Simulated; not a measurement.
# Sn2Ir (Fm-3m): single point with LDA

Aim: the single point of Sn2Ir with LDA.

All numbers are computed with an electronic-structure code; they aren't measurements. Logs are shortened: lines on timing, memory, paths and dates and some standing lists are left out, and cuts for length are marked.

### 1 The crystal as given

Symmetry: Fm-3m, No. 225, cubic system. The conventional cell has a = 6.338 Å, b = 6.338 Å, c = 6.338 Å, α = 90.00°, β = 90.00°, γ = 90.00°. Around Ir (site symmetry m-3m) lie 8 Sn at 2.74 Å. Around Sn (site symmetry -43m) lie 4 Ir at 2.74 Å.

### 2 Single point, LDA

File input.yaml:

```yaml
crystal:
  lattice:
    - [0.0, 3.169, 3.169]
    - [3.169, 0.0, 3.169]
    - [3.169, 3.169, 0.0]
  atoms:
    - { symbol: Ir, position: [0.0, 0.0, 0.0] }
    - { symbol: Sn, position: [0.75, 0.75, 0.75] }
    - { symbol: Sn, position: [0.25, 0.25, 0.25] }
hamiltonian:
  xc: lda
  pseudopotentials: { kind: paw }
kpoints:
  mp_grid: { grid: [7, 7, 7] }
scf:
  occupations: { method: gaussian, width: 0.02 }
output:
  forces: true
  stress: true
  eigenvalues: true
```

Potentials or basis: built-in PAW.

Launch:

```bash
> dft run input.yaml --threads 2 --pin off --max-ram 5632MiB --backend cpu --events-out ev --progress --plain --runs-dir out
```

Standard output:

```text
Warning: RAYON_NUM_THREADS=2 ignored (pool sized by the plan → 2); use --threads N
Engine: dft, aarch64-unknown-linux-gnu
Pseudopotentials: kind: paw
Pseudopotential: Ir, paw, valence charge 17, recommended cutoff 420 eV (normal), Ir.paw
Pseudopotential: Sn, paw, valence charge 14, recommended cutoff 420 eV (normal), Sn.paw
Functional definition: SPW92
  exchange = slater_x
  correlation = pw_c
Crystal: 3 atoms, lattice volume = 63.650 Å³
Basis set: ecut = 420 eV, 1243 PW (Γ)
Bands: 27, of which v1, the nominal top of the filled ones, is band 23 counted from 1 (22 counted from 0)
Symmetry: 48 space group operations
Space group: Fm-3m (ITA 225), of the structure as read, at distance tolerance 4.0e-5 Å
k-points: 20 of 343
Non-local potential: Ir, projectors of the file, l = 0: 3, l = 1: 2, l = 2: 2, l = 3: 1
Non-local potential: Sn, projectors of the file, l = 0: 2, l = 1: 2, l = 2: 2, l = 3: 2
PAW form: soft (Blöchl's): semilocal exchange-correlation on the pseudo side does not see the compensation charge
PAW frozen core: Ir, regenerated for the run's functional, and the local potential with it (the file was generated under x = pbe(κ = 0.804, μ = 0.2195149727645171), c = pbe(β = 0.06672455060314922))
PAW frozen core: Sn, regenerated for the run's functional, and the local potential with it (the file was generated under x = pbe(κ = 0.804, μ = 0.2195149727645171), c = pbe(β = 0.06672455060314922))
PAW one-centre angular grid: Ir, 590 points (default); XC on 64 Gauss nodes
PAW one-centre angular grid: Sn, 590 points (default); XC on 64 Gauss nodes
Initial density: superposition of atomic densities (neutral atoms: chi_scale 0, normalization atom), corrected by the library's trained network
Initial wavefunctions: pseudopotential atomic-orbital guess
Functional: x = slater, c = lda
SCF iter   1: F=—  HF=-23423.350365 eV  |F-HF|=—  |Δ(HF+E_count)|=         —  Δρ=7.54e-3  dr2=1.53e-2  ethr=1.77e-3  ⟨swp⟩=6.5  Hψ=2349  notcnv=0
preconditioner: auto → LDOS  [insulator: Δε(μ)=0.043 eV  Ē_g=16.887 eV  σ=0.020 eV  W_gap=0.82  n_scr=14 (ndim 8)  ℏωp=28.3 eV  f_vac=0.036  D(μ)=1.69/eV (n_scr^D=14)  ε∞_Penn≈3.8  β→1.0]
SCF iter   2: F=—  HF=-23423.348229 eV  |F-HF|=—  |Δ(HF+E_count)|=   2.14e-3  Δρ=3.44e-3  dr2=6.51e-3  ethr=3.41e-5  ⟨swp⟩=3.0  Hψ=1202  notcnv=0  defer=14
SCF iter   3: F=—  HF=-23423.344601 eV  |F-HF|=—  |Δ(HF+E_count)|=   3.63e-3  Δρ=6.63e-4  dr2=1.72e-4  ethr=1.45e-5  ⟨swp⟩=2.0  Hψ=972  notcnv=0  defer=14
SCF iter   4: F=—  HF=-23423.344575 eV  |F-HF|=—  |Δ(HF+E_count)|=   2.60e-5  Δρ=9.88e-5  dr2=7.40e-6  ethr=3.82e-7  ⟨swp⟩=2.0  Hψ=801  notcnv=0  defer=14
SCF iter   5: F=—  HF=-23423.344570 eV  |F-HF|=—  |Δ(HF+E_count)|=   5.29e-6  Δρ=3.82e-5  dr2=1.22e-6  ethr=1.64e-8  ⟨swp⟩=2.2  Hψ=896  notcnv=0  defer=14
SCF iter   6: F=-23423.344570 eV  HF=-23423.344570 eV  |F-HF|=1.18e-9  |Δ(HF+E_count)|=   2.22e-7  Δρ=4.52e-6  dr2=5.74e-9  ethr=2.22e-10  ⟨swp⟩=5.3  Hψ=2646  notcnv=0
SCF 1 converged in 6 iterations: F = -23423.344570 eV  dr2 = 5.74e-9
SCF converged after 6 iterations
Free energy (F): -23423.344570 eV
Harris-Foulkes:  -23423.344570 eV  (|F-HF|=1.18e-9)
Internal energy: -23423.344184 eV  (E = F + TS)
E sigma→0 (E₀):  -23423.344377 eV
Entropy (-TS):   -0.000386 eV (-0.129 meV/atom)
Fermi energy:    14.437907 eV
--- Per-component energies (eV) ---
  E_band       = -316.078671
  E_kinetic    = 1005.329940
  E_local      = -3274.216171  (includes V_loc(G=0)·N_el)
  E_nonlocal   = 26.442377
  E_hartree    = 1691.862989
  E_xc         = -1024.785476
  E_vxc        = -498.106476  (∫ρ·V_xc dr)
  E_paw        = -16949.873053  (= ΣΔE_a)
  E_vpaw       = -959.254498  (= ΣTr[D̂ρ^β])
  E_aug_tail   = 0.000050  (compensation charges beyond the density's cutoff)
  E_ewald      = -4899.366238
  E_core_change = 1.261399  (= ΣΔE_core)
  E_smearing   = -0.000386  (= −TS)
  E_closure    = 0.000000  (closes the sum)
  Σ components = -23423.344570   (vs F -23423.344570, Δ=0.00e0)
--- Forces (eV/Å), atoms counted from 1 ---
  atom   1  Ir    -0.00000000    -0.00000000     0.00000000
  atom   2  Sn    -0.00000000    -0.00000000    -0.00000000
  atom   3  Sn    -0.00000000     0.00000000     0.00000000
  max |Σ_I F_I| component: 5.55e-17 eV/Å
--- Stress (GPa, compression-positive) ---
       -2.757158       0.000000      -0.000000
       -0.000000      -2.757158      -0.000000
       -0.000000       0.000000      -2.757158
  P = ⅓ Tr σ = -2.7572 GPa (-27.572 kbar)
--- Band table (eV; the first three rows and the last of 20) ---
  k-point 0: bands = ["-77.1465", "-34.0056", "-34.0056", "-34.0056", "-6.9903", "-6.9903", "-6.8698", "-6.8698", "-6.8698", "-6.7086", "-6.7086", "-6.7086", "-6.5730", "-6.5730", "2.8558", "10.0555", "10.0555", "10.0555", "12.0689", "12.3415", "12.3415", "18.0589", "18.0589", "18.0589", "18.3788", "18.3788", "18.3788"]
  k-point 1: bands = ["-77.1465", "-34.0059", "-34.0056", "-34.0056", "-6.9700", "-6.9700", "-6.8679", "-6.8616", "-6.8616", "-6.7161", "-6.7161", "-6.7134", "-6.5945", "-6.5945", "3.1079", "9.1661", "10.1820", "10.1820", "12.2525", "12.2525", "13.0640", "15.5772", "16.9648", "16.9648", "18.1422", "18.5907", "18.5907"]
  k-point 2: bands = ["-77.1465", "-34.0065", "-34.0057", "-34.0057", "-6.9130", "-6.9130", "-6.8545", "-6.8388", "-6.8388", "-6.7374", "-6.7374", "-6.7335", "-6.6538", "-6.6538", "3.8351", "7.8531", "10.4645", "10.4645", "12.1657", "12.1657", "12.9642", "14.8309", "15.6294", "15.6294", "17.3922", "18.6191", "18.6191"]
  k-point 19: bands = ["-77.1465", "-34.0066", "-34.0064", "-34.0059", "-6.8965", "-6.8853", "-6.8586", "-6.8270", "-6.7875", "-6.7809", "-6.7563", "-6.7326", "-6.6897", "-6.6677", "6.5068", "6.5897", "8.9158", "9.8848", "11.7332", "11.7565", "12.2612", "12.6429", "13.6636", "17.0577", "18.4327", "19.7976", "20.9803"]
```

Wall time 1 s (2 threads of Arm Neoverse V2, shared host); peak memory 0.33 GiB.

What came out:

```yaml
Free_energy: -23423.3446 eV
Pressure: -2.8 GPa
Band_gap_on_the_k_mesh: none (metal or under the smearing width)
```

Levels at points of the mesh, in eV from the Fermi level:
```
           k point  band 19  band 20  band 21  band 22  band 23  band 24  band 25  band 26  band 27
(0.00, 0.00, 0.00)    -2.37    -2.10    -2.10     3.62     3.62     3.62     3.94     3.94     3.94
```

Caveat: the PAW data sets come from PBE, with cores solved anew for the run's functional, which leaves a small shift of forces and pressure.
